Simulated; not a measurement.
Working through a convergence test of the k-point mesh of NbC, space group P6_3/mmc

With the program, Python API.

Interactive session:
```pycon
>>> import warnings
>>> import dft
>>> from tabulate import tabulate
>>> SETTINGS = {
...     'cutoff_ev': 450,
...     'scf_tol': 1e-09,
...     'xc': 'lda',
...     'sigma': 0.05,
... }
>>> warnings.simplefilter('ignore', dft.DeckWarning)
>>> nbc = (
...     dft.Lattice.of((3.13617385, 0.0, 0.0), (-1.56808692, 2.71600622, 0.0), (0.0, 0.0, 5.366184))
...     .atom('Nb', (2 / 3, 1 / 3, 0.75))
...     .atom('Nb', (1 / 3, 2 / 3, 0.25))
...     .atom('C', (0.0, 0.0, 0.0))
...     .atom('C', (0.0, 0.0, 0.5))
... )
>>> len(nbc.resolved().sites)
4
>>> calc = (
...     nbc.calculation()
...     .basis(SETTINGS['cutoff_ev'])
...     .scf(tolerance=SETTINGS['scf_tol'])
...     .functional(SETTINGS['xc'])
...     .occupations(dft.OccupationsMethod.FERMI_DIRAC, width=SETTINGS['sigma'])
... )
>>> rows = []
>>> for value in [(3, 3, 2), (4, 4, 2), (5, 5, 3), (7, 7, 4), (8, 8, 4), (10, 10, 5)]:
...     data = calc.kpoints(*value).run(threads=1, backend='cpu').report
...     rows.append((value, data['free_energy_ev'] / len(data['lattice']['sites']), data['n_iterations'], data['n_kpoints']))
...
>>> print(tabulate(rows, headers=['mesh', 'F/atom (eV)', 'iterations', 'k-points'], floatfmt='.4f', tablefmt='github'))
| mesh        |   F/atom (eV) |   iterations |   k-points |
|-------------|---------------|--------------|------------|
| (3, 3, 2)   |    -2343.1440 |            7 |          6 |
| (4, 4, 2)   |    -2343.2051 |            7 |          8 |
| (5, 5, 3)   |    -2343.2818 |            7 |         10 |
| (7, 7, 4)   |    -2343.2959 |            7 |         24 |
| (8, 8, 4)   |    -2343.2903 |            7 |         30 |
| (10, 10, 5) |    -2343.2926 |            7 |         42 |
>>> # differences from the last row
>>> for row in rows[:-1]:
...     shift = 1000 * (row[1] - rows[-1][1])
...     print(f'{row[0]}: {shift:+.2f} meV/atom' + ('  (within 1 meV)' if abs(shift) < 1 else ''))
...
(3, 3, 2): +148.63 meV/atom
(4, 4, 2): +87.54 meV/atom
(5, 5, 3): +10.86 meV/atom
(7, 7, 4): -3.29 meV/atom
(8, 8, 4): +2.34 meV/atom
```

Caveats:
- The structure comes from a database of computed cells and needn't be a stable or known phase.
- Shifts are counted from the finest mesh, which is itself no proven limit.
- Run time: 5.1 s on 1 thread of Intel(R) Xeon(R) Platinum 8488C (Sapphire Rapids), on a shared host, peak memory 0.4 GiB.
